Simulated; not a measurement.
## YbSe: changes ranked by their effect on the pressure

```
CELL_PARAMETERS angstrom
0.00000 2.93350 2.93350
2.93350 0.00000 2.93350
2.93350 2.93350 0.00000
ATOMIC_POSITIONS crystal
Yb 0.00000 0.00000 0.00000
Se 0.50000 0.50000 0.50000
```

Atoms are numbered in the order listed.

The cell is COD entry 1010894, as deposited and not checked against the literature; nothing was relaxed. It is an old determination, and later ones may differ.

Where the f shell is localised, expect the real compound to differ from this run without U.

Theory: DFT, PBE, all-electron LAPW, scalar-relativistic.

The runs use a Γ-centred 11×11×11 k mesh, Fermi–Dirac smearing of 0.08 eV, basis error target 0.25 meV/atom, no spin polarisation.

Spin–orbit coupling is off unless a change turns it on.

In this reference run the pressure is -0.3 GPa (positive in compression). Each change below is made alone, on the same k mesh, with fractional coordinates held unless an atom is moved; x, y and z are the Cartesian axes.

(1) Order the changes by the shift of the pressure, most negative first.
A. functional pbesol
B. volume scaled by 0.98
C. no relativity
D. spin-orbit coupling on
E. functional lda

Answers

(1) E (-5.5 GPa), A (-3.3 GPa), D (-0.8 GPa), B (+1.0 GPa), C (+8.1 GPa).

Time and hardware: 6 timed runs behind this (inputs of 2 atoms) needed 19 s to 8.6 min of wall time each (median 39 s), on one thread of Intel Xeon Platinum 8259CL (Skylake/Cascade Lake), where recorded. Some hosts were shared with other jobs. The program was a development build.
